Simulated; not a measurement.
# SiC (Moissanite 3C) (F-43m): notebook

The runs below take SiC (Moissanite 3C) through relaxation of cell and atoms, single point, with LDA, PBEsol+D3(BJ), PBE.

All numbers are computed with an electronic-structure code; they aren't measurements. Logs are shortened: lines on timing, memory, paths and dates and some standing lists are left out, and cuts for length are marked.

**What was measured.**

From “Insight into the structural, elastic and electronic properties of a new orthorhombic 6O-SiC polytype”, 2020, pmc:7200658, for a bulk crystal of SiC: band gap 2.4 eV (indirect).

The results are compared with them further down.

## Step 1: Starting point

Symmetry: F-43m, No. 216, cubic system. Conventional cell: a = 4.358 Å, b = 4.358 Å, c = 4.358 Å, α = 90.00°, β = 90.00°, γ = 90.00°. Around Si (site symmetry -43m) lie 4 C at 1.89 Å. C (site symmetry -43m) is surrounded by 4 Si at 1.89 Å.

## Step 2: Relaxation of cell and atoms, LDA

input.yaml

```yaml
crystal:
  lattice:
    - [0.0, 2.179, 2.179]
    - [2.179, 0.0, 2.179]
    - [2.179, 2.179, 0.0]
  atoms:
    - { symbol: Si, position: [0.0, 0.0, 0.0] }
    - { symbol: C, position: [0.75, 0.75, 0.75] }
hamiltonian:
  xc: lda
  pseudopotentials: { kind: paw }
kpoints:
  mp_grid: { grid: [10, 10, 10] }
scf:
  occupations: { method: fermi_dirac, width: 0.05 }
output:
  forces: true
  stress: true
relax:
  f_tol: 0.01
  max_steps: 40
  cell: { stress_tol: 0.05 }
```

Potentials or basis: built-in PAW.

On the command line:

```
$ dft run input.yaml --threads 2 --pin off --max-ram 5120MiB --backend cpu --events-out ev --progress --plain --runs-dir out
```

What it wrote:

```text
Warning: RAYON_NUM_THREADS=2 ignored (pool sized by the plan → 2); use --threads N
Engine: dft, x86_64-unknown-linux-gnu
Pseudopotentials: kind: paw
Pseudopotential: Si, paw, valence charge 4, recommended cutoff 420 eV (normal), Si.paw
Pseudopotential: C, paw, valence charge 4, recommended cutoff 420 eV (normal), C.paw
Functional definition: SPW92
  exchange = slater_x
  correlation = pw_c
Crystal: 2 atoms, lattice volume = 20.692 Å³
Basis set: ecut = 420 eV, 411 PW (Γ)
Bands: 8, of which v1, the nominal top of the filled ones, is band 4 counted from 1 (3 counted from 0)
Symmetry: 24 space group operations
Space group: F-43m (ITA 216), of the structure as read, at distance tolerance 2.7e-5 Å
k-points: 47 of 1000 (time reversal used)
Non-local potential: Si, projectors of the file, l = 0: 2, l = 1: 2, l = 2: 2
Non-local potential: C, projectors of the file, l = 0: 2, l = 1: 2, l = 2: 1
PAW form: soft (Blöchl's): semilocal exchange-correlation on the pseudo side does not see the compensation charge
PAW frozen core: Si, regenerated for the run's functional, and the local potential with it (the file was generated under x = pbe(κ = 0.804, μ = 0.2195149727645171), c = pbe(β = 0.06672455060314922))
PAW frozen core: C, regenerated for the run's functional, and the local potential with it (the file was generated under x = pbe(κ = 0.804, μ = 0.2195149727645171), c = pbe(β = 0.06672455060314922))
PAW one-centre angular grid: Si, 110 points (default); XC on 64 Gauss nodes
PAW one-centre angular grid: C, 110 points (default); XC on 64 Gauss nodes
Initial density: superposition of atomic densities (neutral atoms: chi_scale 0, normalization atom), corrected by the library's trained network
Initial wavefunctions: pseudopotential atomic-orbital guess
Functional: x = slater, c = lda
SCF iter   1: F=—  HF=-852.198663 eV  |F-HF|=—  |Δ(HF+E_count)|=         —  Δρ=7.66e-3  dr2=1.27e-2  ethr=1.77e-3  ⟨swp⟩=5.6  Hψ=3098  notcnv=0
preconditioner: auto → none  [insulator: Δε(μ)=1.242 eV  Ē_g=13.884 eV  σ=0.050 eV  W_gap=1.00  n_scr=0 (ndim 8)  ℏωp=23.1 eV  f_vac=0.000  D(μ)=0.00/eV (n_scr^D=0)  ε∞_Penn≈3.8]
SCF iter   2: F=—  HF=-852.195225 eV  |F-HF|=—  |Δ(HF+E_count)|=   3.44e-3  Δρ=3.56e-3  dr2=1.31e-3  ethr=1.58e-4  ⟨swp⟩=2.3  Hψ=970  notcnv=0
SCF iter   3: F=—  HF=-852.194873 eV  |F-HF|=—  |Δ(HF+E_count)|=   3.53e-4  Δρ=1.48e-3  dr2=1.79e-4  ethr=1.63e-5  ⟨swp⟩=2.5  Hψ=540  notcnv=0
SCF iter   4: F=—  HF=-852.194829 eV  |F-HF|=—  |Δ(HF+E_count)|=   4.31e-5  Δρ=2.42e-4  dr2=5.27e-6  ethr=2.24e-6  ⟨swp⟩=1.0  Hψ=376  notcnv=0
SCF iter   5: F=—  HF=-852.194827 eV  |F-HF|=—  |Δ(HF+E_count)|=   2.06e-6  Δρ=1.16e-5  dr2=1.16e-8  ethr=6.58e-8  ⟨swp⟩=1.8  Hψ=489  notcnv=0
SCF iter   6: F=-852.194827 eV  HF=-852.194827 eV  |F-HF|=5.93e-11  |Δ(HF+E_count)|=   5.51e-9  Δρ=1.60e-6  dr2=1.98e-10  ethr=1.45e-10  ⟨swp⟩=1.8  Hψ=1206  notcnv=0
SCF 1 converged in 6 iterations: F = -852.194827 eV  dr2 = 1.98e-10
relax step   1: F+E_penalty+E_count = -852.19482739 eV  Δ(F+E_penalty+E_count) = +0.000e0 eV  max|allowed force component| = 4.256e-16 eV/Å  Δτ_max = 0.0000 Å  P = -4.424 GPa  Ω = 20.692 Å³  (6 SCF iters, dr2 threshold 1.00e-7 eV, accepted)
[... 44 lines left out ...]
preconditioner: auto → none  [insulator: Δε(μ)=1.302 eV  Ē_g=14.098 eV  σ=0.050 eV  W_gap=1.00  n_scr=0 (ndim 8)  ℏωp=23.3 eV  f_vac=0.000  D(μ)=0.00/eV (n_scr^D=0)  ε∞_Penn≈3.7]
SCF iter   2: F=—  HF=-852.200550 eV  |F-HF|=—  |Δ(HF+E_count)|=   6.27e-7  Δρ=2.41e-5  dr2=1.03e-7  ethr=2.51e-8  ⟨swp⟩=2.4  Hψ=542  notcnv=0
SCF iter   3: F=-852.200550 eV  HF=-852.200550 eV  |F-HF|=3.67e-9  |Δ(HF+E_count)|=   3.57e-8  Δρ=6.19e-6  dr2=6.90e-9  ethr=1.87e-10  ⟨swp⟩=4.1  Hψ=1141  notcnv=0
SCF 6 converged in 3 iterations: F = -852.200550 eV  dr2 = 6.90e-9
relax step   6: F+E_penalty+E_count = -852.20055029 eV  Δ(F+E_penalty+E_count) = -1.869e-5 eV  max|allowed force component| = 1.480e-16 eV/Å  Δτ_max = 0.0000 Å  P = +0.000 GPa  Ω = 20.281 Å³  energy of the carried Pulay correction = +1.705e-5 eV  (3 SCF iters, dr2 threshold 1.50e-8 eV, accepted)
iter 1 solved again at ethr=1.33e-7 eV; its pass at ethr=3.10e-3 eV (dr2=1.07e-5 eV) is discarded
SCF iter   1: F=—  HF=-852.200551 eV  |F-HF|=—  |Δ(HF+E_count)|=         —  Δρ=6.16e-6  dr2=6.83e-9  ethr=1.33e-7  ⟨swp⟩=3.0  Hψ=4119  notcnv=0
preconditioner: auto → none  [insulator: Δε(μ)=1.301 eV  Ē_g=14.097 eV  σ=0.050 eV  W_gap=1.00  n_scr=0 (ndim 8)  ℏωp=23.3 eV  f_vac=0.000  D(μ)=0.00/eV (n_scr^D=0)  ε∞_Penn≈3.7]
SCF iter   2: F=—  HF=-852.200550 eV  |F-HF|=—  |Δ(HF+E_count)|=   7.90e-7  Δρ=2.77e-6  dr2=1.16e-9  ethr=8.53e-11  ⟨swp⟩=2.3  Hψ=547  notcnv=0
SCF iter   3: F=-852.200550 eV  HF=-852.200550 eV  |F-HF|=1.36e-12  |Δ(HF+E_count)|=  4.26e-10  Δρ=2.35e-7  dr2=7.47e-12  ethr=1.00e-12  ⟨swp⟩=4.0  Hψ=1681  notcnv=0
SCF 7 converged in 3 iterations: F = -852.200550 eV  dr2 = 7.47e-12
relax step   7: F+E_penalty+E_count = -852.20055029 eV  Δ(F+E_penalty+E_count) = -6.814e-10 eV  max|allowed force component| = 1.665e-16 eV/Å  Δτ_max = 0.0000 Å  P = +0.000 GPa  Ω = 20.281 Å³  stress off target by 2.18e-4 GPa  SCF on the basis re-selected at this cell (its energy is not comparable with the rows above)  (3 SCF iters)
basis re-selected at this cell: Δ(F+E_penalty+E_count) = -6.814e-10 eV, ΔP = +0.000 GPa vs the last step (what re-selecting the basis moved, of the pressure what is left beyond the Pulay correction that the steps carried, after the strain that the cell walked since its last selection, with what the two solves' SCF thresholds leave and, on support functions, any second-order correction that the steps lacked; it is no measure of the basis error at this ecutwfc). This SCF's stress stands 2.18e-4 GPa from its target on what of the cell is left free (relax.cell.stress_tol is 5.00e-2 GPa) and its largest allowed force component is 1.67e-16 eV/Å (relax.f_tol is 1.00e-2 eV/Å): within both
SCF converged after 3 iterations
Free energy (F): -852.200550 eV
Harris-Foulkes:  -852.200550 eV  (|F-HF|=1.36e-12)
Internal energy: -852.200550 eV  (E = F + TS)
E sigma→0 (E₀):  -852.200550 eV
Entropy (-TS):   -0.000000 eV (-0.000 meV/atom)
Fermi energy:    10.167244 eV
--- Per-component energies (eV) ---
  E_band       = 28.654451
  E_kinetic    = 136.797730
  E_local      = -105.056445  (includes V_loc(G=0)·N_el)
  E_nonlocal   = 54.184326
  E_hartree    = 31.579019
  E_xc         = -105.073647
  E_vxc        = -109.834794  (∫ρ·V_xc dr)
  E_paw        = -578.085057  (= ΣΔE_a)
  E_vpaw       = -10.594401  (= ΣTr[D̂ρ^β])
  E_aug_tail   = 0.000016  (compensation charges beyond the density's cutoff)
  E_ewald      = -286.693655
  E_core_change = 0.147163  (= ΣΔE_core)
  E_smearing   = -0.000000  (= −TS)
  E_closure    = 0.000000  (closes the sum)
  Σ components = -852.200550   (vs F -852.200550, Δ=0.00e0)
--- Forces (eV/Å), atoms counted from 1 ---
  atom   1  Si    -0.00000000     0.00000000     0.00000000
  atom   2  C      0.00000000    -0.00000000    -0.00000000
  max |Σ_I F_I| component: 3.70e-17 eV/Å
--- Stress (GPa, compression-positive) ---
        0.000218      -0.000000       0.000000
       -0.000000       0.000218       0.000000
        0.000000       0.000000       0.000218
  P = ⅓ Tr σ = 0.0002 GPa (0.002 kbar)
--- Relaxed structure (5 steps of the walk, 5 accepted, 2 SCFs on fresh bases) ---
  F+E_penalty+E_count = -852.20055029 eV   max|allowed force component| = 1.665e-16 eV/Å   (the final SCF, on the basis selected at the relaxed cell)
  cell:  # Å, volume = 20.2812 Å³
    - [8.662132455922506e-34, 2.1644840968833683, 2.1644840968833683]
    - [2.1644840968833683, 3.961651755576321e-33, 2.1644840968833683]
    - [2.1644840968833683, 2.1644840968833683, 4.190943497056623e-33]
  atoms:
    - { symbol: Si, position: [5.809535121750927e-34, -4.778365654815738e-34, -5.238709166840377e-34] }
    - { symbol: C, position: [0.75, 0.75, 0.75] }
```

Run time: 3 s. Hardware: 2 threads of Intel Xeon at 2.60GHz (Ice Lake), shared host; peak memory 0.34 GiB.

What came out:

| Quantity | Value |
| --- | --- |
| Free energy | -852.2006 eV |
| Relaxed volume | 10.14 Å³/atom |
| Relaxed cell | a = 3.061 Å, b = 3.061 Å, c = 3.061 Å, α = 60.00°, β = 60.00°, γ = 60.00° |
| Space group after relaxing (to 0.05 Å) | F-43m (No. 216) |
| Energy gained by relaxing | 2.9 meV/atom |
| Ionic steps | 7 |
| Pressure after relaxing | 0.0 GPa |
| Band gap on the k mesh | 1.30 eV |

Step by step:
| step | energy change (eV) | largest force (eV/Å) | volume (Å³) |
| --- | --- | --- | --- |
| 1 | 0.0000 | 0.0000 | 20.69 |
| 2 | -0.0050 | 0.0000 | 20.47 |
| 3 | -0.0067 | 0.0000 | 20.28 |
| 4 | -0.0067 | 0.0000 | 20.29 |
| 5 | -0.0057 | 0.0000 | 20.29 |
| 6 | -0.0057 | 0.0000 | 20.28 |
| 7 | -0.0057 | 0.0000 | 20.28 |

Final structure:
```
CELL_PARAMETERS angstrom
0.00000 2.16448 2.16448
2.16448 0.00000 2.16448
2.16448 2.16448 0.00000
ATOMIC_POSITIONS crystal
Si 0.00000 0.00000 0.00000
C 0.75000 0.75000 0.75000
```

Caveat: the plane-wave basis is chosen anew once the cell has moved, so the energies of steps on either side of that aren't comparable; the pressure holds a Pulay correction of +0.4 GPa for the finite cutoff; the PAW data sets come from PBE, with cores solved anew for the run's functional, which leaves a small shift of forces and pressure. LDA gaps usually lie below the measured ones, often by a third to a half.

## Step 3: Relaxation of cell and atoms, PBEsol+D3(BJ)

Edit input.yaml of step 2 so:

```diff
@@ -9,4 +9,5 @@
 hamiltonian:
-  xc: lda
+  xc: pbesol
   pseudopotentials: { kind: paw }
+  dispersion: d3bj
 kpoints:
```

Potentials or basis: built-in PAW.

On the command line:

```
$ dft run input.yaml --threads 2 --pin off --max-ram 5120MiB --backend cpu --events-out ev --progress --plain --runs-dir out
```

Run time: 2 s. Hardware: 2 threads of Intel Xeon at 2.60GHz (Ice Lake), shared host; peak memory 0.35 GiB.

Results (log left out):

| Quantity | Value |
| --- | --- |
| Free energy | -869.1943 eV |
| Relaxed volume | 10.16 Å³/atom |
| Relaxed cell | a = 3.063 Å, b = 3.063 Å, c = 3.063 Å, α = 60.00°, β = 60.00°, γ = 60.00° |
| Space group after relaxing (to 0.05 Å) | F-43m (No. 216) |
| Energy gained by relaxing | 2.3 meV/atom |
| Ionic steps | 4 |
| Pressure after relaxing | 0.0 GPa |
| Band gap on the k mesh | 1.23 eV |

Step by step:
```csv
step,energy change (eV),largest force (eV/Å),volume (Å³)
1,0.0000,0.0000,20.69
2,-0.0040,0.0000,20.50
3,-0.0053,0.0000,20.32
4,-0.0047,0.0000,20.32
```

Final structure:
```
Si C
1.0
     0.00000    2.16597    2.16597
     2.16597    0.00000    2.16597
     2.16597    2.16597    0.00000
Si C
1 1
Direct
  0.00000 0.00000 0.00000
  0.75000 0.75000 0.75000
```

Caveat: the plane-wave basis is chosen anew once the cell has moved, so the energies of steps on either side of that aren't comparable; the PAW data sets come from PBE, with cores solved anew for the run's functional, which leaves a small shift of forces and pressure. A k mesh can miss the band edges.

## Step 4: Single point, PBE

Edit input.yaml of step 3 so:

```diff
@@ -9,5 +9,4 @@
 hamiltonian:
-  xc: pbesol
+  xc: pbe
   pseudopotentials: { kind: paw }
-  dispersion: d3bj
 kpoints:
@@ -16,2 +15,4 @@
   occupations: { method: fermi_dirac, width: 0.05 }
+basis:
+  ecutwfc: "800 eV"
 output:
@@ -19,5 +20,2 @@
   stress: true
-relax:
-  f_tol: 0.01
-  max_steps: 40
-  cell: { stress_tol: 0.05 }
+  eigenvalues: true
```

On the command line:

```
$ dft run input.yaml --threads 2 --pin off --max-ram 5120MiB --backend cpu --events-out ev --progress --plain --runs-dir out
```

Wall time 0.86 s (2 threads of Intel Xeon at 2.60GHz (Ice Lake), shared host); peak memory 0.37 GiB.

The run converged. Its results:

```
Free energy            : -887.1605 eV
Pressure               : 3.3 GPa
Band gap on the k mesh : 1.36 eV, indirect (least direct gap 4.55 eV)
```

Levels at points of the mesh, in eV from the valence-band top:
```tsv
k point	band 1	band 2	band 3	band 4	band 5	band 6	band 7	band 8
(0.00, 0.00, 0.00)	-15.40	0.00	0.00	0.00	6.21	7.31	7.31	7.31
(0.00, 0.00, -0.50)	-11.84	-8.53	-1.05	-1.05	5.43	7.23	7.23	10.04
(0.00, -0.50, -0.50)	-10.38	-7.80	-3.19	-3.19	1.36	4.33	14.02	14.02
```

## Step 5: The runs side by side

| task | level | cell | cutoff (eV) | gap on the mesh (eV) | pressure (GPa) | relaxed volume (Å³/atom) |
| --- | --- | --- | --- | --- | --- | --- |
| relaxation of cell and atoms | LDA | relaxed | 420 | 1.30 | 0.0 | 10.14 |
| relaxation of cell and atoms | PBEsol+D3(BJ) | relaxed | 420 | 1.23 | 0.0 | 10.16 |
| single point | PBE | as given | 800 | 1.36 | 3.3 | - |

Alike in all rows: potentials or basis built-in PAW; no spin polarisation; k mesh 10 × 10 × 10; smearing fermi-dirac 0.05 eV.

Caveats: the plane-wave basis is chosen anew once the cell has moved, so the energies of steps on either side of that aren't comparable (some runs); the PAW data sets come from PBE, with cores solved anew for the run's functional, which leaves a small shift of forces and pressure (some runs).

Total energies depend on the potentials used, so only differences within one code and one set of settings carry meaning.

## Step 6: How close it comes

Step 4. Against the measured gap of SiC, 2.4 eV (indirect; quoted in “Insight into the structural, elastic and electronic properties of a new orthorhombic 6O-SiC polytype”, 2020, pmc:7200658), the calculated 1.36 eV is off by -1.04 eV. The value is that of PBE on a finite k mesh, which can miss the band edges, without temperature or zero-point motion. Semilocal functionals fall short of measured gaps as a rule.
